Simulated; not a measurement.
## Zr2Ga (I4/mcm) under several functionals

Plane-wave DFT with scalar-relativistic PAW potentials. The same structure was relaxed (cell and atoms, symmetry kept) in separate runs at each level. No spin polarisation.

How do the levels LDA, PBE, PBE+D3(BJ) compare?

| level | cutoff (eV) | k mesh | V (Å³/atom) | a (Å) | c (Å) | B0 (GPa) |
| --- | --- | --- | --- | --- | --- | --- |
| LDA | 420 | 8×8×8 | 19.157 | 6.555 | 5.350 | – |
| PBE+D3(BJ) | 420 | 8×8×8 | 19.736 | 6.631 | 5.386 | – |
| PBE | 420 | 8×8×8 | 20.478 | 6.717 | 5.447 | 107 |

The usual order of volumes, LDA < PBE, holds here (19.157, 20.478 Å³/atom). As a rule LDA overbinds; PBE's gradient term for exchange weakens bonds. Adding D3 to PBE changes the volume by -3.6 %; the term is attractive, so it pulls cells in. In metals the pairwise form ignores screening by the conduction electrons and often pulls in too far.

Timing: 10 of the runs behind this (inputs of 6 atoms) took 67 s to 2 min of wall time each (median 82 s), on one thread of Intel Xeon Platinum 8488C (Sapphire Rapids), where recorded. Some hosts were shared, and the program was a development build.
